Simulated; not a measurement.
Ni3Pb2S2 (Shandite):

```
Pb Ni S
1.0
     2.78800    1.60965    4.55278
    -2.78800    1.60965    4.55278
     0.00000   -3.21931    4.55278
Pb Ni S
2 3 2
Direct
  0.50000 0.50000 0.50000
  0.00000 0.00000 0.00000
  0.00000 0.50000 0.00000
  0.00000 0.00000 0.50000
  0.50000 0.00000 0.00000
  0.28500 0.28500 0.28500
  0.71500 0.71500 0.71500
```

Base run:

- Program: an electronic-structure code
- Functional: LDA
- Potentials or basis: built-in PAW
- Cutoff: 420 eV (not typed: the program's choice for these potentials)
- k mesh: 6 × 6 × 6
- Occupations: fermi-dirac, width 0.05 eV
- Spin: collinear spin, ferromagnetic start
- Starting moments: [0.0, 0.0, 1.0, 1.0, 1.0, 0.0, 0.0] μB

Its results: band gap on the k mesh none (metal or under the smearing width); pressure -9.2 GPa; net moment 0.00 μB per cell; largest force 2.300 eV/Å.

**Question.** The run is repeated on the same cell with these changes: functional from LDA to PBEsol. What comes out?

**Answer.** Band gap on the k mesh none (metal or under the smearing width); pressure -6.0 GPa; net moment 0.00 μB per cell; largest force 2.051 eV/Å.

PBEsol binds less tightly than LDA, so the same cell stands under more pressure.

Caveats: the PAW data sets come from PBE, with cores solved anew for the run's functional, which leaves a small shift of forces and pressure; forces of over 1 eV/Å show positions far from the minimum, so gaps and moduli don't describe the material at rest; the density of states is complete only up to the lowest level of the last band computed; the starting moments weren't kept.

Cost: of two timed runs behind this (inputs of 7 atoms), the shorter needed 32 s of wall time and the longer 34 s, on 4 threads of Arm Neoverse V1. Launch command: `dft run input.yaml --threads 4 --pin off --max-ram 11264MiB --backend cpu --events-out ev --progress --plain --runs-dir out`. The hosts were shared, and the program was a development build.
